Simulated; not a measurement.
## Ni: checking an input

Ni is taken as a measured crystal structure (space group Fm-3m), 1 atom in the cell. Source: COD entry 9012977; the sample's temperature and pressure aren't taken into account, and it need not be the stable phase.

Computed with an electronic-structure code, DFT, r2SCAN, PAW, plane waves, scalar-relativistic.

```yaml
crystal:
  lattice:
    - [0.0, 1.7669, 1.7669]
    - [1.7669, 0.0, 1.7669]
    - [1.7669, 1.7669, 0.0]
  atoms:
    - { symbol: Ni, position: [0.0, 0.0, 0.0], spin: 2.0 }
magnetization:
  spin_polarized: true
hamiltonian:
  xc: r2scan
  pseudopotentials: { kind: paw }
basis:
  ecutwfc: 500
kpoints:
  mp_grid: { grid: [14, 14, 14] }
scf:
  occupations: { method: fermi_dirac, width: 0.1 }
  lower_state_search: "off"
  algorithm: density_mixing
  max_iter: 80
  mixing: { algorithm: broyden, ndim: 8, beta: 1.2 }
output:
  forces: true
  stress: true
```

r2SCAN tends to overstate moments and magnetic energies in itinerant metals. With one magnetic atom in the cell its copies can only be parallel; orders in a larger cell may lie lower. Only one magnetic start was run, with no search, so the state need not be the lowest.

Command:
```sh
dft run input.yaml --threads 2 --pin off --max-ram 5120MiB --backend cpu --events-out ev --progress --plain --runs-dir out
```

Machine: 2 threads of Arm Neoverse V2, with other jobs on the host.

Does the program run this input?

No, it refuses it: invalid value for `scf.mixing.beta`: must be finite and in (0, 1]; got 1.2

What has to change?

The setting at fault is “Broyden, β 1.2, history 8”: with the default settings (Broyden mixing, preconditioner none) the same cell converges in 15 iterations, spin-polarised, site moments Ni1 0.83 μB, total 0.76 μB per cell, no gap on the k-mesh. Changes that cure it: β lowered to 0.3 (15 iterations).
